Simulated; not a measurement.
## A run on TiSi that went wrong

The input below was meant for crystalline TiSi, with PBE, plane waves and PAW.

```yaml
crystal:
  lattice:
    - [1.816178, -2.117624, 0.0]
    - [1.816178, 2.117624, 0.0]
    - [0.0, 0.0, 3.803934]
  atoms:
    - { symbol: Ti, position: [0.5, 0.5, 0.0] }
    - { symbol: Si, position: [0.0, 0.0, 0.5] }
basis:
  ecutwfc: 420
kpoints:
  mp_grid: { grid: [16, 16, 12] }
hamiltonian:
  xc: gga
scf:
  occupations: { method: gaussian, width: 0.1 }
output:
  forces: true
  stress: true
  eigenvalues: true
```

Output, shortened:

```text
Error: YAML parse error: error: line 14 column 7: hamiltonian.xc: unknown variant `gga`, expected one of `lda`, `lda-pw`, `pw92`, `pbe`, `pbesol`, `rpbe`, `revpbe`, `blyp`, `pbe0`, `revpbe0`, `b3lyp`, `b3lyp5`, `hse06`, `wpbeh`, `hiss`, `lc_wpbe`, `cam_b3lyp`, `hf`, `r2scan`, `r2scanh`, `r2scan0`, `r2scan50`
  --> <input>:14:7
   |
12 |   mp_grid: { grid: [16, 16, 12] }
13 | hamiltonian:
14 |   xc: gga
   |       ^ hamiltonian.xc: unknown variant `gga`, expected one of `lda`, `lda-pw`, `pw92`, `pbe`, `pbesol`, `rpbe`, `revpbe`, `blyp`, `pbe0`, `revpbe0`, `b3lyp`, `b3lyp5`, `hse06`, `wpbeh`, `hiss`, `lc_wpbe`, `cam_b3lyp`, `hf`, `r2scan`, `r2scanh`, `r2scan0`, `r2scan50`
15 | scf:
16 |   occupations: { method: gaussian, width: 0.1 }
   |
```

Question: What is wrong, and how is it cured?

Answer: The fault is a functional's name that the program doesn't know. The name isn't in the program's list. The cure is a listed name.

The change to the input:

```diff
 hamiltonian:
-  xc: gga
+  xc: pbe
```

The mended run converges, with no gap, a pressure of 0.03 GPa.